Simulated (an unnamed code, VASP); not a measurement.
# BN in VASP and in the unnamed code

The input INCAR:

```
SYSTEM = BN
PREC = Accurate ; ENCUT = 600
EDIFF = 1E-6 ; ISMEAR = 0
SIGMA = 0.02 ; LREAL = .False.
LASPH = .True. ; NELM = 80
ALGO = Normal ; ISIF = 4
LWAVE = .False. ; LCHARG = .False.
GGA = PE ; IBRION = 2
NSW = 50 ; EDIFFG = -0.01
```

KPOINTS

```
regular mesh
0
Gamma
  12 12 6
  0 0 0
```

Contents of POSCAR:

```
BN
1.0
    2.6370778614      0.0000000000      0.0000000000
   -1.3185389307      2.2837764197      0.0000000000
    0.0000000000      0.0000000000      4.3607645303
B N
2 2
Direct
    0.6666666667      0.3333333333      1.0000722743
    0.3333333333      0.6666666667      0.5000722743
    0.6666666667      0.3333333333      0.6249277257
    0.3333333333      0.6666666667      0.1249277257
```

Input for the unnamed code:

```yaml
crystal:
  lattice:
    - [2.6370778614, 0.0, 0.0]
    - [-1.3185389307, 2.2837764197, 0.0]
    - [0.0, 0.0, 4.3607645303]
  atoms:
    - { symbol: B, position: [0.6666666667, 0.3333333333, 1.0000722743] }
    - { symbol: B, position: [0.3333333333, 0.6666666667, 0.5000722743] }
    - { symbol: "N", position: [0.6666666667, 0.3333333333, 0.6249277257] }
    - { symbol: "N", position: [0.3333333333, 0.6666666667, 0.1249277257] }
basis:
  ecutwfc: 420
kpoints:
  mp_grid: { grid: [12, 12, 6] }
hamiltonian:
  xc: pbe
scf:
  occupations: { method: gaussian, width: 0.02 }
output:
  forces: true
  stress: true
  eigenvalues: true
relax:
  adjacent_minimum: "off"
  f_tol: 0.01
  max_steps: 30
  cell: { stress_tol: 0.1, fix: [volume] }
```

Alike in both runs: task relaxation of shape and atoms at fixed volume; functional PBE; k mesh 12 × 12 × 6; occupations gaussian, width 0.02 eV; no spin polarisation.

|  | VASP | unnamed code |
| --- | --- | --- |
| version | VASP 6.6.1 | unnamed code |
| potentials or method | VASP PAW PBE potentials, release 64 (B, N) | scalar-relativistic, plane waves, PAW |
| plane-wave cutoff (eV) | 600 | 420 |
| valence electrons in the cell | 16 | 16 |

The unnamed code gave:

| Property | Result |
| --- | --- |
| gap on the k mesh at the Fermi level, each at its own relaxed structure (eV) | 5.40 |
| relaxed volume (Å³/atom) | 6.57 |
| relaxed cell length with the largest relative difference (Å) | 4.361 |

**Question.** What did VASP give for the same quantities?

**Answer.** gap on the k mesh at the Fermi level, each at its own relaxed structure (eV): 5.38; relaxed volume (Å³/atom): 6.57; relaxed cell length with the largest relative difference (Å): 4.360.

Caveats: the pressure on the cell as given is tens of GPa (VASP). A k mesh can miss the band edges.

Run times:

|  | VASP | unnamed code |
| --- | --- | --- |
| wall time | not given | 8 s |
| run on | 1 core | 1 thread |
| processor | AMD EPYC 9R45 (Zen 5) | Arm Neoverse V2 |
| launch command | `mpirun -np 1 vasp_std > vasp.out` | `dft run input.yaml --threads 1 --pin off --max-ram 2560MiB --backend cpu --events-out ev --progress --plain --runs-dir out` |

Each run was timed once on a shared host, so it is rough. The unnamed code's time covers its whole relaxation, of 4 steps. The unnamed code was a development build.
